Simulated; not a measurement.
Computed with an electronic-structure code, DFT PBE, scalar-relativistic, plane waves, PAW. Settings: cutoff 420 eV, Γ-centred meshes spaced at most about 0.3 Å⁻¹ (2π included), Gaussian smearing. Spin is collinear.

All energies are static (0 K, no zero-point motion).

Two forms of MnF2 were relaxed alike.

1. (parallel moments up to 4.4 μB)

```yaml
crystal:
  lattice:
    - [0.00000, 2.61798, 2.61798]
    - [2.61798, 0.00000, 2.61798]
    - [2.61798, 2.61798, 0.00000]
  atoms:
    - { symbol: Mn, position: [0.00000, 0.00000, 0.00000] }
    - { symbol: F, position: [0.25000, 0.25000, 0.25000] }
    - { symbol: F, position: [0.75000, 0.75000, 0.75000] }
```

2. (opposed moments near 3.9 μB on the magnetic atoms; signs in the order of the file + − 0 0 0 0)

```yaml
crystal:
  lattice:
    - [0.00000, 4.58589, 4.58589]
    - [4.58589, 0.00000, 4.58589]
    - [4.58589, 4.58589, 0.00000]
  atoms:
    - { symbol: Mn, position: [0.50000, 0.50000, 0.50000] }
    - { symbol: Mn, position: [0.75000, 0.75000, 0.75000] }
    - { symbol: F, position: [0.62500, 0.62500, 0.62500] }
    - { symbol: F, position: [0.62500, 0.62500, 0.12500] }
    - { symbol: F, position: [0.62500, 0.12500, 0.62500] }
    - { symbol: F, position: [0.12500, 0.62500, 0.62500] }
```

Problem. Which would you expect to be lower, and how large is the difference?

Solution. Cell 1 is lower, by 25 meV/atom. Cell 1 has the fluorite type, space group Fm-3m (No. 225), 12.0 Å³/atom and a gap of 1.92 eV on its mesh; cell 2 has the beta-cristobalite type, space group Fd-3m (No. 227), 32.1 Å³/atom and a gap of 2.85 eV. Counting F atoms around Mn (those within 1.25 times the shortest such distance or 1.15 times the sum of covalent radii), cell 1 has Mn 8 and cell 2 has Mn 4. Their magnetic states differ too, which can make part of the margin. The denser one is the lower, and pressure would at first widen the difference. Both come from invented guesses. The lowest form computed isn't among them: it has the rutile type, space group P4_2/mnm (No. 136), 13.5 Å³/atom, is reached from a Materials Project cell and lies 78 meV/atom below the best shown.

Kohn–Sham gaps at this level usually fall short of measured ones. No Hubbard U is applied to the 3d shell of Mn. Another magnetic order may lie lower. Cells relaxed within their symmetry can be saddle points. Some candidate types were left out of the draw beforehand, so a known form may be missing.
